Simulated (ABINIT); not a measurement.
A run of ABINIT 10.8.3 (patched build) is set up as follows.

File run.abi:

```
# Pseudopotentials
pp_dirpath "./"
pseudos "La.GGA_PBE-JTH.xml, Sb.GGA_PBE-JTH.xml"

# Structure
acell 4.5891230099 4.5891230099 4.5891230099 Angstrom
rprim
     0.0000000000     0.7071067812     0.7071067812
     0.7071067812     0.0000000000     0.7071067812
     0.7071067812     0.7071067812     0.0000000000
ntypat 2
znucl 57 51
natom 2
typat 1 2
xred
     0.0000000000     0.0000000000     0.0000000000
     0.5000000000     0.5000000000     0.5000000000

# Plane-wave basis
ecut 15.0
pawecutdg 30.0
pawxcdev 0

# k points
kptopt 1
ngkpt 5 5 5
nshiftk 1
shiftk 0.0 0.0 0.0

# Exchange and correlation
ixc -116133

# Bands and occupations
nband 20
occopt 3
tsmear 0.00183747

# SCF cycle
nstep 100
tolvrs 1.0e-9

# Output
iomode 3
prtwf 0
prtden 0
prteig 0
prtebands 0
enunit 2
prtvol 2
```

Potentials or basis: JTH PAW PBE v2.0.

The run is started by

```console
$ abinit run.abi > log 2>&1
```

Q: Predict the band gap on the k mesh.

A: None (metal or under the smearing width).

 Spin-orbit coupling is left out, which matters for the levels of La, Sb.

Timing: a run of the PBEsol single point behind this (2 atoms in its input) took 10 s on 4 MPI ranks of Arm Neoverse V1. The command was `mpirun --bind-to none -np 4 abinit run.abi > log 2>&1`. The host was shared, so the time is rough.
